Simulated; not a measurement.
How the vibrations of ZnAg change with volume

Computed with DFT LDA, scalar-relativistic, plane waves, PAW. Cutoff 420 eV, 14×14×14 k-points (Γ-centred), Fermi-Dirac smearing of 0.15 eV. No spin polarisation. Phonons by linear response, acoustic sum rule imposed.

The cell, relaxed at this level:
```cif
data_structure
_symmetry_space_group_name_H-M 'Pm-3m'
_symmetry_Int_Tables_number 221
_cell_length_a 3.0770
_cell_length_b 3.0770
_cell_length_c 3.0770
_cell_angle_alpha 90.000
_cell_angle_beta 90.000
_cell_angle_gamma 90.000
_cell_volume 29.13
loop_
_atom_site_label
_atom_site_type_symbol
_atom_site_symmetry_multiplicity
_atom_site_Wyckoff_symbol
_atom_site_fract_x
_atom_site_fract_y
_atom_site_fract_z
_atom_site_occupancy
Zn1 Zn 1 b 0.50000 0.50000 0.50000 1
Ag1 Ag 1 a 0.00000 0.00000 0.00000 1
```

In a metal, frequencies depend on the k mesh and the smearing, soft modes most.

Cells at 0.98 and 1.02 times the equilibrium volume were relaxed in shape and atoms as far as symmetry leaves them free; γ = −d ln ν / d ln V, modes matched by rank.

Question: Give the optical frequencies at Γ (cm⁻¹) at the three volumes and the mode Grüneisen parameters.

Answer:
| 0.98 V | V | 1.02 V | γ | degeneracy |
| --- | --- | --- | --- | --- |
| 178 | 169 | 160 | 2.62 | 3 |

Question: What pressures hold the two strained cells, and what bulk modulus follows?

Answer: 2.81 GPa at 0.98 V and -2.47 GPa at 1.02 V, so B = −dP/d ln V ≈ 132 GPa.

Wall time of the runs, where recorded: LDA single point (2 runs, 2 atoms), 4.2 to 4.4 s each; LDA cell relaxation (2 atoms), 17 s; LDA phonon run (3 runs), 51 to 53 s each. They ran on one thread of Arm Neoverse V1. Launch command: `dft run input.yaml --threads 1 --pin off --max-ram 3072MiB --backend cpu --events-out ev --progress --plain --runs-dir out`. Each time covers all that its run computed. The hosts were shared with other jobs. The program was a development build.
